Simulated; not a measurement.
# CuO (Cc): further runs, part 2 of 2

The steps go on from the part before.

**3. Relaxation of cell and atoms, PBE+U**

input.yaml

```yaml
crystal:
  lattice:
    - [2.34464976, -1.71339982, 0.0]
    - [2.34464976, 1.71339982, 0.0]
    - [-0.86054991, 0.0, 5.05943948]
  atoms:
    - { symbol: Cu, position: [0.0032, 0.4968, 0.0] }
    - { symbol: Cu, position: [0.4968, 0.0032, 0.5] }
    - { symbol: O, position: [0.5714, 0.4056, 0.2537] }
    - { symbol: O, position: [0.4056, 0.5714, 0.7537] }
hamiltonian:
  xc: pbe
  pseudopotentials: { kind: paw }
  hubbard: { sites: [{ species: Cu, l: d, u_eff: 5.3 }] }
kpoints:
  mp_grid: { grid: [10, 10, 5] }
scf:
  occupations: { method: fermi_dirac, width: 0.05 }
output:
  forces: true
  stress: true
  eigenvalues: true
relax:
  f_tol: 0.01
  max_steps: 40
  cell: { stress_tol: 0.05 }
```

Potentials or basis: built-in PAW.

On the command line:

```bash
> dft run input.yaml --threads 2 --pin off --max-ram 5632MiB --backend cpu --events-out ev --progress --plain --runs-dir out
```

Standard output:

```text
Warning: RAYON_NUM_THREADS=2 ignored (pool sized by the plan → 2); use --threads N
Cu: projections on atomic orbitals take those of the free atom [Ne] 3s2 3p6 3d10 4s1, of charge +0.00 (hamiltonian.pseudopotentials.projection_atoms); the dataset's partial waves leave at most 2.0e-6 of an orbital's norm unspanned inside its sphere
O: projections on atomic orbitals take those of the free atom [He] 2s2 2p4, of charge +0.00 (hamiltonian.pseudopotentials.projection_atoms); the dataset's partial waves leave at most 1.9e-8 of an orbital's norm unspanned inside its sphere
Engine: dft, aarch64-unknown-linux-gnu
Pseudopotentials: kind: paw
Pseudopotential: Cu, paw, valence charge 19, recommended cutoff 420 eV (normal), Cu.paw
Pseudopotential: O, paw, valence charge 6, recommended cutoff 420 eV (normal), O.paw
Functional definition: PBE
  parameter kappa = 0.804
  parameter beta = 0.06672455060314922
  exchange = pbe_x(kappa = kappa, mu = beta*pi^2/3)
  correlation = pbe_c(beta = beta)
Crystal: 4 atoms, lattice volume = 40.651 Å³
Basis set: ecut = 420 eV, 789 PW (Γ), exchange–correlation on 40×40×72 points (8 copies of the dense FFT grid, shifted against one another)
Bands: 30, of which v1, the nominal top of the filled ones, is band 25 counted from 1 (24 counted from 0)
Symmetry: 2 space group operations
Space group: Cc (ITA 9), of the structure as read, at distance tolerance 3.4e-5 Å
k-points: 141 of 500 (time reversal used)
Non-local potential: Cu, projectors of the file, l = 0: 3, l = 1: 2, l = 2: 3, l = 3: 1
Non-local potential: O, projectors of the file, l = 0: 2, l = 1: 2, l = 2: 1
PAW form: soft (Blöchl's): semilocal exchange-correlation on the pseudo side does not see the compensation charge
PAW one-centre angular grid: Cu, 590 points (default); XC on 64 Gauss nodes
PAW one-centre angular grid: O, 110 points (default); XC on 64 Gauss nodes
Initial density: superposition of atomic densities (chi_scale 0.1, normalization cell, long waves of neutral atoms under a Hubbard term (reshape's long-wave potential 0.00 eV rms, cloud 1.98 Å wide))
Initial wavefunctions: pseudopotential atomic-orbital guess
Functional: x = pbe(κ = 0.804, μ = 0.2195149727645171), c = pbe(β = 0.06672455060314922)
SCF iter   1: F=—  HF=-14379.842698 eV  |F-HF|=—  |Δ(HF+E_count)|=         —  Δρ=8.43e-2  dr2=1.95e0  ethr=3.10e-3  ⟨swp⟩=5.0  Hψ=14412  notcnv=0
preconditioner: auto → Kerker (q_TF=auto, 2.824 Å⁻¹)  [metal: Δε(μ)=0.006 eV  Ē_g=12.640 eV  σ=0.050 eV  W_gap=0.03  n_scr=20 (ndim 8)  ℏωp=34.0 eV  f_vac=0.000  D(μ)=1.88/eV (n_scr^D=20)]
SCF iter   2: F=—  HF=-14379.900198 eV  |F-HF|=—  |Δ(HF+E_count)|=   5.75e-2  Δρ=6.69e-2  dr2=8.03e-1  ethr=3.10e-3  ⟨swp⟩=2.2  Hψ=7982  notcnv=0
SCF iter   3: F=—  HF=-14379.859538 eV  |F-HF|=—  |Δ(HF+E_count)|=   4.07e-2  Δρ=2.30e-2  dr2=5.25e-2  ethr=1.61e-3  ⟨swp⟩=2.0  Hψ=7898  notcnv=0
SCF iter   4: F=—  HF=-14380.015303 eV  |F-HF|=—  |Δ(HF+E_count)|=   1.56e-1  Δρ=2.06e-2  dr2=7.74e-2  ethr=1.05e-4  ⟨swp⟩=2.0  Hψ=7070  notcnv=0
SCF iter   5: F=—  HF=-14380.027615 eV  |F-HF|=—  |Δ(HF+E_count)|=   1.23e-2  Δρ=2.45e-3  dr2=2.23e-3  ethr=1.05e-4  ⟨swp⟩=2.0  Hψ=7553  notcnv=0
SCF iter   6: F=—  HF=-14380.028184 eV  |F-HF|=—  |Δ(HF+E_count)|=   5.69e-4  Δρ=1.28e-3  dr2=2.75e-4  ethr=4.47e-6  ⟨swp⟩=2.0  Hψ=7052  notcnv=0
SCF iter   7: F=—  HF=-14380.028436 eV  |F-HF|=—  |Δ(HF+E_count)|=   2.52e-4  Δρ=2.66e-4  dr2=2.59e-5  ethr=5.50e-7  ⟨swp⟩=2.0  Hψ=6307  notcnv=0
SCF iter   8: F=—  HF=-14380.028458 eV  |F-HF|=—  |Δ(HF+E_count)|=   2.21e-5  Δρ=8.00e-5  dr2=2.55e-6  ethr=5.17e-8  ⟨swp⟩=2.1  Hψ=6290  notcnv=0
SCF iter   9: F=—  HF=-14380.028460 eV  |F-HF|=—  |Δ(HF+E_count)|=   1.70e-6  Δρ=2.61e-5  dr2=2.48e-7  ethr=5.09e-9  ⟨swp⟩=2.0  Hψ=6391  notcnv=0
SCF iter  10: F=-14380.028460 eV  HF=-14380.028460 eV  |F-HF|=1.91e-10  |Δ(HF+E_count)|=   2.50e-8  Δρ=4.38e-6  dr2=7.37e-9  ethr=2.00e-10  ⟨swp⟩=4.0  Hψ=14410  notcnv=0
SCF 1 converged in 10 iterations: F = -14380.028460 eV  dr2 = 7.37e-9
relax step   1: F+E_penalty+E_count = -14380.02845961 eV  Δ(F+E_penalty+E_count) = +0.000e0 eV  max|allowed force component| = 6.897e-1 eV/Å  Δτ_max = 0.0000 Å  P = +8.312 GPa  Ω = 40.651 Å³  (10 SCF iters, dr2 threshold 1.00e-7 eV, accepted)
Crystal: 4 atoms, lattice volume = 42.136 Å³
[... 252 lines left out ...]
SCF iter   7: F=-14380.247649 eV  HF=-14380.247649 eV  |F-HF|=1.82e-12  |Δ(HF+E_count)|=  4.37e-11  Δρ=2.36e-7  dr2=1.18e-11  ethr=1.00e-12  ⟨swp⟩=4.0  Hψ=14804  notcnv=0
SCF 21 converged in 7 iterations: F = -14380.247649 eV  dr2 = 1.18e-11
relax step  21: F+E_penalty+E_count = -14380.24764867 eV  Δ(F+E_penalty+E_count) = -2.227e-4 eV  max|allowed force component| = 6.416e-5 eV/Å  Δτ_max = 0.0000 Å  P = +0.001 GPa  Ω = 45.729 Å³  stress off target by 4.60e-2 GPa  SCF on the basis re-selected at this cell (its energy is not comparable with the rows above)  (7 SCF iters)
basis re-selected at this cell: Δ(F+E_penalty+E_count) = -2.227e-4 eV, ΔP = +0.002 GPa vs the last step (what re-selecting the basis moved, of the pressure what is left beyond the Pulay correction that the steps carried, after the strain that the cell walked since its last selection, with what the two solves' SCF thresholds leave and, on support functions, any second-order correction that the steps lacked; it is no measure of the basis error at this ecutwfc). This SCF's stress stands 4.60e-2 GPa from its target on what of the cell is left free (relax.cell.stress_tol is 5.00e-2 GPa) and its largest allowed force component is 6.42e-5 eV/Å (relax.f_tol is 1.00e-2 eV/Å): within both
SCF converged after 7 iterations
Free energy (F): -14380.247649 eV
Harris-Foulkes:  -14380.247649 eV  (|F-HF|=1.82e-12)
Internal energy: -14380.228055 eV  (E = F + TS)
E sigma→0 (E₀):  -14380.237852 eV
Entropy (-TS):   -0.019594 eV (-4.898 meV/atom)
Fermi energy:    9.702820 eV
--- Per-component energies (eV) ---
  E_band       = -977.456727
  E_kinetic    = 941.944766
  E_local      = -10300.721159  (includes V_loc(G=0)·N_el)
  E_nonlocal   = 887.315220
  E_hartree    = 4469.548466
  E_xc         = -322.122403
  E_vxc        = -413.338870  (∫ρ·V_xc dr)
  E_hubbard    = 2.098816  (on-site DFT+U / exact-exchange correction)
  E_vhub       = -46.284892  (the Hubbard potential's part of the band-sum identity)
  E_paw        = -3647.451091  (= ΣΔE_a)
  E_vpaw       = -985.474309  (= ΣTr[D̂ρ^β])
  E_aug_tail   = 0.005548  (compensation charges beyond the density's cutoff)
  E_ewald      = -6410.846218
  E_smearing   = -0.019594  (= −TS)
  E_closure    = -0.000000  (closes the sum)
  Σ components = -14380.247649   (vs F -14380.247649, Δ=0.00e0)
--- Forces (eV/Å), atoms counted from 1 ---
  atom   1  Cu     0.00006409     0.00004409    -0.00000660
  atom   2  Cu     0.00006409    -0.00004409    -0.00000660
  atom   3  O     -0.00006424     0.00006399     0.00000644
  atom   4  O     -0.00006424    -0.00006399     0.00000644
  max |Σ_I F_I| component: 3.14e-7 eV/Å
--- Stress (GPa, compression-positive) ---
       -0.041888      -0.000000       0.002514
       -0.000000       0.046041      -0.000000
        0.002514      -0.000000      -0.000321
  P = ⅓ Tr σ = 0.0013 GPa (0.013 kbar)
--- Band table (eV; the first three rows and the last of 141) ---
  k-point 0: bands = ["-101.6787", "-101.6779", "-59.1690", "-59.1690", "-59.1618", "-59.1567", "-58.8700", "-58.8700", "-9.5112", "-8.2123", "1.7933", "4.1827", "4.1997", "4.9455", "5.1371", "5.4152", "5.9427", "6.0363", "6.0660", "6.0763", "6.7651", "6.7664", "7.0301", "7.7687", "10.4069", "10.4290", "11.3860", "16.3084", "17.3871", "23.3562"]
  k-point 1: bands = ["-101.6785", "-101.6780", "-59.1691", "-59.1690", "-59.1613", "-59.1573", "-58.8700", "-58.8700", "-9.4061", "-8.3611", "2.1398", "4.2364", "4.2512", "4.8388", "5.1656", "5.3198", "5.7043", "5.7073", "5.9515", "6.0273", "6.9595", "7.1996", "7.2064", "7.3458", "10.2518", "10.2714", "11.9229", "15.2840", "18.7247", "23.4865"]
  k-point 2: bands = ["-101.6783", "-101.6780", "-59.1691", "-59.1690", "-59.1601", "-59.1585", "-58.8700", "-58.8700", "-9.1158", "-8.7200", "3.0481", "4.1493", "4.3526", "4.3595", "5.2229", "5.2563", "5.3225", "5.3232", "5.9749", "6.0038", "6.8288", "6.8738", "7.7220", "7.7272", "9.9560", "9.9654", "12.9645", "14.0853", "20.7386", "22.7823"]
  k-point 140: bands = ["-101.6772", "-101.6772", "-59.1791", "-59.1784", "-59.1575", "-59.1575", "-58.8780", "-58.8775", "-8.3280", "-8.2280", "3.5225", "3.5420", "4.2110", "4.2266", "4.6030", "4.6192", "5.2734", "5.5338", "6.0220", "6.0230", "7.1301", "7.1428", "7.5589", "7.5734", "8.7099", "9.6342", "13.7787", "15.0860", "20.3629", "20.4185"]
Occupation matrices written to <dir>
--- Relaxed structure (16 steps of the walk, 16 accepted, 5 SCFs on fresh bases) ---
  F+E_penalty+E_count = -14380.24764867 eV   max|allowed force component| = 6.416e-5 eV/Å   (the final SCF, on the basis selected at the relaxed cell)
  cell:  # Å, volume = 45.7292 Å³
    - [2.104329966287884, -2.092192396208297, 0.16654250209345434]
    - [2.104329966287884, 2.092192396208297, 0.16654250209345434]
    - [-0.41296967650713684, 0.0, 5.160669892661365]
  atoms:
    - { symbol: Cu, position: [-0.005748728179519828, 0.4942454369967789, 0.0018500978447317205] }
    - { symbol: Cu, position: [0.49424543699677886, -0.005748728179519873, 0.5018500978447317] }
    - { symbol: O, position: [0.49449225343850167, 0.4940110377442396, 0.25184990215526815] }
    - { symbol: O, position: [0.4940110377442393, 0.4944922534385014, 0.7518499021552683] }
```

occupation_matrices:

```text
# The occupation matrices of the corrected shells as a run of the program 0.0.0 ended. An entry of
# hamiltonian.hubbard.sites starts from them by `starting_ns: <path of this file>`, where that key's refused
# combinations let it.
# Free energy -14380.247649 eV.
# projection_atom_Cu: [Ne] 3s2 3p6 3d10 4s1
[... 26 lines left out ...]
  site1_d:
    matrix:
      - [0.9925229238281545, 0.012932441478260132, 0.013627581817096241, 0.00100515818922063, -0.00623511079812805]
      - [0.012932441478260132, 0.900663197989912, -0.09435198370098352, -0.007537667766935363, -0.00847934583649818]
      - [0.013627581817096241, -0.09435198370098352, 0.9004574966317405, -0.007652236398872851, -0.005991718114903766]
      - [0.00100515818922063, -0.007537667766935363, -0.007652236398872851, 0.992825208757362, -0.0007463713867426198]
      - [-0.00623511079812805, -0.00847934583649818, -0.005991718114903766, -0.0007463713867426198, 0.9760335913242855]
```

It took 3.9 min on 2 threads of Arm Neoverse V1, shared host; peak memory 0.52 GiB.

Results:

| Quantity | Value |
| --- | --- |
| Free energy | -14380.2476 eV |
| Relaxed volume | 11.43 Å³/atom |
| Relaxed cell | a = 2.972 Å, b = 2.972 Å, c = 5.177 Å, α = 90.04°, β = 90.04°, γ = 89.49° |
| Space group after relaxing (to 0.05 Å) | Cccm (No. 66) |
| Energy gained by relaxing | 54.8 meV/atom |
| Ionic steps | 21 |
| Pressure after relaxing | 0.0 GPa |
| Band gap on the k mesh | none (metal or under the smearing width) |

Step by step:
| step | energy change (eV) | largest force (eV/Å) | volume (Å³) |
| --- | --- | --- | --- |
| 1 | 0.0000 | 0.8375 | 40.65 |
| 2 | -0.0737 | 0.6024 | 42.14 |
| 3 | -0.1255 | 0.1440 | 43.29 |
| 4 | -0.1369 | 0.0005 | 44.25 |
| 5 | -0.1375 | 0.0012 | 44.16 |
| 6 | -0.1766 | 0.0025 | 44.16 |
| 7 | -0.1936 | 0.0087 | 45.03 |
| 8 | -0.1930 | 0.0161 | 45.43 |
| 9 | -0.1949 | 0.0006 | 45.33 |
| 10 | -0.1948 | 0.0015 | 45.34 |
| 11 | -0.2092 | 0.0031 | 45.34 |
| 12 | -0.2129 | 0.0405 | 45.57 |
| 13 | -0.2138 | 0.0008 | 45.62 |
| 14 | -0.2138 | 0.0009 | 45.66 |
| 15 | -0.2173 | 0.0014 | 45.66 |
| 16 | -0.2182 | 0.0005 | 45.71 |
| 17 | -0.2182 | 0.0015 | 45.71 |
| 18 | -0.2188 | 0.0017 | 45.71 |
| 19 | -0.2188 | 0.0072 | 45.76 |
| 20 | -0.2190 | 0.0002 | 45.73 |
| 21 | -0.2192 | 0.0001 | 45.73 |

Final structure:
```cif
data_structure
_symmetry_space_group_name_H-M 'P 1'
_symmetry_Int_Tables_number 1
_cell_length_a 2.9721
_cell_length_b 2.9721
_cell_length_c 5.1772
_cell_angle_alpha 90.036
_cell_angle_beta 90.036
_cell_angle_gamma 89.490
_cell_volume 45.73
loop_
_atom_site_label
_atom_site_type_symbol
_atom_site_fract_x
_atom_site_fract_y
_atom_site_fract_z
_atom_site_occupancy
Cu1 Cu 0.99425 0.49425 0.00185 1
Cu2 Cu 0.49425 0.99425 0.50185 1
O1 O 0.49449 0.49401 0.25185 1
O2 O 0.49401 0.49449 0.75185 1
```

Levels at points of the mesh, in eV from the Fermi level:
```csv
k point,band 22,band 23,band 24,band 25,band 26,band 27,band 28,band 29
"(0.00, 0.00, 0.00)",-2.94,-2.67,-1.93,0.70,0.73,1.68,6.61,7.68
"(0.00, -0.50, 0.00)",-2.53,-2.45,-1.78,0.31,0.56,4.42,6.25,6.86
"(-0.50, -0.50, 0.00)",-3.67,-1.90,-1.88,-1.86,1.21,2.84,7.83,10.22
```

Eigenvalues of the final occupation matrices:
| site | spin | trace | eigenvalues |
| --- | --- | --- | --- |
| site 1 | 1 | 4.76 | 0.80 0.97 0.99 1.00 1.00 |
| site 2 | 1 | 4.76 | 0.80 0.97 0.99 1.00 1.00 |

Caveat: the plane-wave basis is chosen anew once the cell has moved, so the energies of steps on either side of that aren't comparable; the pressure holds a Pulay correction of +0.6 GPa for the finite cutoff; the volume moved by +12 % from the deposited cell, more than functionals usually miss; the run has no spin polarisation; U without spin polarisation on a metal has little footing.
